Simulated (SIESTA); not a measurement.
Crystal: CrB2.

```
Cr B
1.0
     2.97000    0.00000    0.00000
    -1.48500    2.57210    0.00000
     0.00000    0.00000    3.07000
Cr B
1 2
Direct
  0.00986 0.02030 0.00282
  0.66741 0.34116 0.48486
  0.33311 0.65366 0.51382
```

The cell isn't the ideal one: atoms moved at random, drawn with an rms of 0.05 Å.

Base run:

* Program: SIESTA 5.4.2
* Functional: PBE
* Potentials or basis: PseudoDojo 0.4 standard (PBE files)
* Basis: DZP (energy shift 0.003 Ry; two zetas on semicore shells)
* Grid cutoff: 800 Ry
* Energy shift: 0.003 Ry
* k mesh: 10 × 10 × 9
* Occupations: fermi-dirac, width 0.05 eV
* Spin: collinear spin, ferromagnetic start
* Starting moments: [3.0, 0.0, 0.0] μB

Its results: band gap on the k mesh none (metal or under the smearing width); pressure 0.0 GPa; net moment 1.49 μB per cell; site moments Cr +1.64; B -0.07 μB; largest force 1.340 eV/Å.

Task: The run is repeated on the same cell with these changes: functional from PBE to PBEsol; potentials or basis from PseudoDojo 0.4 standard (PBE files) to PseudoDojo 0.4 standard (PBEsol files). What comes out?

Result: Band gap on the k mesh none (metal or under the smearing width); pressure -7.3 GPa; net moment 1.28 μB per cell; site moments Cr +1.39; B -0.06 μB; largest force 1.355 eV/Å.

Caveats: the basis of atomic orbitals isn't converged, which shifts pressures, moduli and gaps; a cell with one magnetic atom can't hold antiferromagnetic order, which such compounds often take.

Wall-clock times with 3 atoms in the input: PBE single point, 8 min on one thread of Intel Xeon 6975P-C (Granite Rapids); PBEsol single point, 11 min on one thread of Arm Neoverse V1. Launch command: `siesta CrB2.fdf > CrB2.out 2>&1`. Each time covers all that its run computed. The hosts were shared with other jobs.
